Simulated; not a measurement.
**How much do the gradients of BaAl2Si2 depend on the method?**

Cell: a computed structure from the Materials Project (it need not be an observed phase), taken as it stands.

Space group Pnma (No. 62); a = 10.1501, b = 4.2427, c = 10.9119 Å.

```
site  Wyckoff  site symmetry       x       y       z
  Ba       4c            .m.  0.2473  0.2500  0.1748
 Al5       4c            .m.  0.6004  0.2500  0.0469
 Al9       4c            .m.  0.5410  0.2500  0.6178
Si13       4c            .m.  0.9764  0.2500  0.6556
Si17       4c            .m.  0.3544  0.2500  0.4588
```

One atom of each set is listed.

First run. Computed with an electronic-structure code: DFT, PBE, plane waves and PAW, scalar-relativistic, 420 eV cutoff, Γ-centred 4×8×3 k-points, Fermi–Dirac smearing 0.05 eV.

```tsv
site	V_zz (10²¹ V/m²)	η
Ba	-2.94	0.81
Al5	-0.58	0.38
Al9	-0.92	0.61
Si13	-0.22	0.32
Si17	0.89	0.42
```

Second run. The same atoms and settings, except that the functional is r2SCAN and the cutoff is 500 eV.

Question: Given the first result, estimate the second.

Answer: 

```
site   V_zz     η  change of V_zz
  Ba  -3.27  0.71           -0.33
 Al5  -0.59  0.44           -0.01
 Al9  -0.96  0.64           -0.04
Si13  -0.37  0.42           -0.15
Si17   0.92  0.44           +0.03
```

The largest change of V_zz is on Ba, from -2.94 to -3.27. In per cent, |V_zz| changes by +11 on Ba (all sites that start above 2). On Si13 V_xx and V_yy change places (or their axes turn by over 50°), so the two values of η hide a larger change.

With no gap above 0.1 eV, as in a metal, the gradients can converge slowly in k. Without spin–orbit coupling (the program notes it for Ba) the gradients can shift by some per cent, and by up to a factor of two, as the program warns. Semilocal functionals make gaps too small and can close them, so the real compound need not be a metal.
For the second run: With these PAW files V_zz is typically within 2 to 3 % of all-electron values, but misses above 10 % occur on Al.

Of two timed runs behind this (inputs of 20 atoms), the shorter needed 50 s of wall time and the longer 96 s, on one thread of Intel Xeon 6975P-C (Granite Rapids). Launch command: `dft run input.yaml --threads 1 --pin off --max-ram 2560MiB --backend cpu --events-out ev --progress --plain --runs-dir out`. The hosts were shared with other jobs. The program was a development build.
